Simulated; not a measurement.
An 8-atom cell of VCu3Se4 (P-43m) from a materials database, relaxed with r2SCAN in a plane-wave code: it is cubic, P-43m (No. 215); a = 5.581 Å in the conventional setting, 21.73 Å³ an atom. Around V lie 4 Se at 2.35 Å; around Cu lie 4 Se at 2.39 Å; around Se lie 1 V at 2.35 Å and 3 Cu at 2.39 Å. The primitive cell holds 8 atoms in 173.81 Å³. Calculated for a static, non-magnetic cell.

Computed values: HSE06 (4×4×4) gives a least gap of 1.73 eV and a least direct gap of 2.01 eV. r2SCAN's ε∞ is 7.75.

What is the density?
The cell holds 1 V, 3 Cu, 4 Se: M = 1×50.941 + 3×63.546 + 4×78.971 = 557.46 u in V = 173.81 Å³. ρ = 1.66054 × M/V = 1.66054 × 557.46/173.81 = 5.326 g/cm³, for the static r2SCAN lattice.

At what wavelength does absorption set in by HSE06, excitons left aside?
λ = 1239.84 eV nm/E: 717 nm for the least gap, where it needs phonons and is weak, and 617 nm for direct transitions. The direct edge lies in the visible range.

What refractive index and reflectivity at normal incidence follow, below the gap and above the phonons?
n = √7.75 = 2.784; R = ((n − 1)/(n + 1))² = (1.784/3.784)² = 22.2 % a face.

Spin-orbit coupling is left out.

The meshes of the hybrids are coarse, so their gaps aren't converged to the digits shown.

Run times: 5 timed runs behind this (inputs of 8 atoms) took 19 s to 4 min of wall time each (median 35 s), on 4 threads of Arm Neoverse V1. Of these: r2SCAN relaxation, 35 s; HSE06 single point, 4 min. This isn't a like-for-like benchmark. The hosts were shared with other jobs. The program was a development build.
